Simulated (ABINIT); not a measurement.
Li2S:

```xyz
3
Lattice="0.0000 2.8445 2.8445 2.8445 0.0000 2.8445 2.8445 2.8445 0.0000" Properties=species:S:1:pos:R:3 pbc="T T T"
S     0.0000    0.0000    0.0000
Li    4.2668    4.2668    4.2668
Li    1.4223    1.4223    1.4223
```

Base run:

```yaml
Program: ABINIT 10.8.3 (patched build)
Functional: BP86
Potentials_or_basis: JTH PAW PBE v2.0
Cutoff: 544 eV
k_mesh: 8 × 8 × 8
Occupations: fermi-dirac, width 0.05 eV
Spin: no spin polarisation
```

Its results: band gap on the k mesh 3.45 eV, indirect (least direct gap 4.33 eV); pressure 0.7 GPa.

Task: The run is repeated on the same cell with these changes: functional from BP86 to HCTH407. What comes out?

Result: Band gap on the k mesh 4.03 eV, indirect (least direct gap 4.95 eV); pressure 2.2 GPa.

Caveats: the PAW data sets were made with another functional, which shifts forces and pressure a little.

Time and hardware: of two timed runs behind this (inputs of 3 atoms), the shorter needed 29 s of wall time and the longer 39 s, on one thread of Arm Neoverse V2 or Intel Xeon 6975P-C (Granite Rapids). The hosts were shared, so the times are rough.
